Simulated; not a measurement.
# Pressure against volume: La

```cif
data_structure
_symmetry_space_group_name_H-M 'Fm-3m'
_symmetry_Int_Tables_number 225
_cell_length_a 5.3227
_cell_length_b 5.3227
_cell_length_c 5.3227
_cell_angle_alpha 90.000
_cell_angle_beta 90.000
_cell_angle_gamma 90.000
_cell_volume 150.80
loop_
_atom_site_label
_atom_site_type_symbol
_atom_site_symmetry_multiplicity
_atom_site_Wyckoff_symbol
_atom_site_fract_x
_atom_site_fract_y
_atom_site_fract_z
_atom_site_occupancy
La1 La 4 a 0.00000 0.00000 0.00000 1
```

The runs use the primitive cell with vectors (0.000, 2.661, 2.661), (2.661, 0.000, 2.661), (2.661, 2.661, 0.000) Å, to which the k mesh refers.

The structure is cubic, space group Fm-3m (No. 225). Conventional cell: a = 5.323 Å, b = 5.323 Å, c = 5.323 Å, α = 90.00°, β = 90.00°, γ = 90.00°. Around La (site symmetry m-3m) lie 12 La at 3.76 Å.

Structure from Materials Project entry mp-156 (possibly hypothetical), not relaxed further.

Spin–orbit coupling is left out, though it moves levels of the heavy atoms by tenths of an eV or more.

All numbers are computed: DFT, r2SCAN, all-electron LAPW, scalar-relativistic; DFT, r2SCAN, PAW with the program's default frozen-core files, scalar-relativistic.

For LAPW: a Γ-centred 13×13×13 k mesh, Fermi–Dirac smearing of 0.08 eV, basis error target 0.25 meV/atom, no spin polarisation. PAW takes a cutoff of 500 eV at this cell (files made with PBE, cores remade for this functional). The runs share mesh, smearing and spin set-up. Plane-wave (PAW) pressures include the program's estimate of the Pulay term.

The cell above is scaled evenly, with fractional coordinates and shape held.

```tsv
V/V(cell)	V (Å³/atom)	P, LAPW (GPa)	P, PAW (GPa)	free energy over the lowest listed, PAW (meV/atom)
0.9405	35.456	0.92	0.88	3.9
0.9800	36.945	0.02	-0.02	0.0
1.0000	37.699	-0.40	-0.43	1.1
1.0200	38.453	-0.80	-0.83	4.0
1.0600	39.961	-1.54	-1.57	15.4
```

Timing: 10 timed runs behind this needed 6 to 13 s of wall time each (median 10 s), on one thread (processor not recorded). The program was a development build.
